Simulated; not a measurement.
Predict the output of the script below (the DFT code, driven from Python).

`run_edit.py`:
```python
"""Editing single keys of the input for Sb2Te4Pb."""

import warnings

import dft as az
import pandas as pd

CUTOFF = 420

warnings.simplefilter("ignore", az.DeckWarning)

xtal = (
    az.Lattice.from_parameters(14.617038, 14.617038, 14.617038, alpha=17.25845, beta=17.25845, gamma=17.25845)
    .atom("Sb", (0.424917, 0.424917, 0.424917))
    .atom("Sb", (0.575083, 0.575083, 0.575083))
    .atom("Te", (0.287018, 0.287018, 0.287018))
    .atom("Te", (0.870515, 0.870515, 0.870515))
    .atom("Te", (0.129485, 0.129485, 0.129485))
    .atom("Te", (0.712982, 0.712982, 0.712982))
    .atom("Pb", (0.0, 0.0, 0.0))
)

model = (
    xtal.calculation()
    .functional(az.Functional.LDA)
    .occupations(az.OccupationsMethod.FIXED)
    .basis(CUTOFF)
    .kpoints(6)
    .band_table()
)
typed = model.input()
rows = []
for value in [4, 6, 9]:
    edited = typed.set(az.key.basis.ecutrho_ratio, value)
    r = az.Session.from_dict(edited).plan().execute().report
    rows.append((value, r["free_energy_ev"], r["n_iterations"], len(r["eigenvalues_ev"][0]) if "eigenvalues_ev" in r else 0))
print(pd.DataFrame(rows, columns=["density ratio", "F eV", "iterations", "bands listed"]).round(4).to_string(index=False))
print(edited.to_yaml())
```

Output of `python run_edit.py`:
```text
 density ratio        F eV  iterations  bands listed
             4 -51583.8583           8            63
             6 -51583.8583           8            63
             9 -51583.8583           8            63
crystal:
  lattice:
    a: 14.617038
    b: 14.617038
    c: 14.617038
    alpha: 17.25845
    beta: 17.25845
    gamma: 17.25845
  atoms:
    - { symbol: Sb, position: [0.424917, 0.424917, 0.424917] }
    - { symbol: Sb, position: [0.575083, 0.575083, 0.575083] }
    - { symbol: Te, position: [0.287018, 0.287018, 0.287018] }
    - { symbol: Te, position: [0.870515, 0.870515, 0.870515] }
    - { symbol: Te, position: [0.129485, 0.129485, 0.129485] }
    - { symbol: Te, position: [0.712982, 0.712982, 0.712982] }
    - { symbol: Pb, position: [0.0, 0.0, 0.0] }
basis:
  ecutwfc: 420.0
  ecutrho_ratio: 9
kpoints:
  mp_grid:
    grid: [6, 6, 6]
hamiltonian:
  xc: lda
scf:
  occupations:
    method: fixed
output:
  eigenvalues: true
```

What to keep in mind:
- Absolute energies stand on the zero of these potentials, so only differences at equal settings mean something. A total without «per atom» is that of the whole cell that was run.
- Spin-orbit coupling, which matters for elements this heavy, is left out.
- This cell is a computed structure, which may not be the phase found in nature.
- Hardware and time: 68 s on 1 thread of Arm Neoverse V2 (shared host), peak memory 0.92 GiB.
